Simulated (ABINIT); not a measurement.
TlBr:

```xyz
2
Lattice="3.9800 0.0000 0.0000 0.0000 3.9800 0.0000 0.0000 0.0000 3.9800" Properties=species:S:1:pos:R:3 pbc="T T T"
Tl    0.0000    0.0000    0.0000
Br    1.9900    1.9900    1.9900
```

Base run:

* Program: ABINIT 10.8.3 (patched build)
* Functional: AM05
* Potentials or basis: JTH PAW PBE v2.0
* Cutoff: 463 eV
* k mesh: 7 × 7 × 7
* Occupations: fermi-dirac, width 0.05 eV
* Spin: no spin polarisation

Its results: band gap on the k mesh 2.27 eV, direct.

Question: The run is repeated on the same cell with these changes: functional from AM05 to WC. What comes out?

Answer: Band gap on the k mesh 2.18 eV, direct.

Caveats: spin-orbit coupling is left out, which as a rule narrows the gap of such compounds by several tenths of an eV; an odd mesh through Γ misses points on the zone boundary, where band edges often lie.

Timing: of two timed runs behind this (inputs of 2 atoms), the shorter needed 32 s of wall time and the longer 53 s, on one thread of Arm Neoverse V1 or Arm Neoverse V2. The hosts were shared with other jobs, which can slow a run.
